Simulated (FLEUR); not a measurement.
## PrBi under changes of volume

One of the cells (33.511 Å³/atom); the others are scaled copies at fixed shape and fractional positions:

```
Bi Pr
1.0
     0.00000    3.22400    3.22400
     3.22400    0.00000    3.22400
     3.22400    3.22400    0.00000
Bi Pr
1 1
Cartesian
  3.2240 3.2240 3.2240
  0.0000 0.0000 0.0000
```

* Program: FLEUR MaX-R8.1 (later development tree)
* Functional: Wu-Cohen GGA
* Potentials or basis: all-electron
* Basis: FLAPW
* Kmax: 4.1 1/bohr
* k mesh: 7 × 7 × 7
* Occupations: fermi-dirac, width 0.05 eV
* Spin: collinear spin, ferromagnetic start
* Starting moments: [0.0, 2.001] μB

```tsv
volume (Å³/atom)	energy over the lowest point (meV/atom)	moment (μB per cell)
31.500	6.41	1.99
32.170	0.00	1.99
33.511	?	?
34.851	16.34	2.02
35.521	28.76	2.03
```

Question: What does the run at 33.511 Å³/atom give?

Answer: Energy over the lowest point 0.78 meV/atom; moment 2.01 μB per cell.

Worked out: A Birch-Murnaghan fit of order 2 (a polynomial in V^(-2/3)) to the other rows has its minimum at 32.78 Å³/atom with B0 = V·E''(V) = 49 GPa. It gives 0.69 meV/atom at 33.511 Å³/atom, against the run's 0.78. A straight line through the other rows of the moment, of slope 0.0103 μB per Å³/atom, gives 2.01 μB, against the run's 2.01.

Energies are extrapolated to zero smearing.

Caveats: the magnetic or orbital state may not be the lowest; without U or exact exchange the f levels are misplaced, which can close gaps and shift moments and volumes.

Cost: 5 timed runs behind this (inputs of 2 atoms) needed 3.4 to 3.8 min of wall time each (median 3.5 min), on one thread of Arm Neoverse V2. Launch command: `inpgen -f crystal.txt -profile fastHighL; fleur_MPI`. The hosts were shared with other jobs.
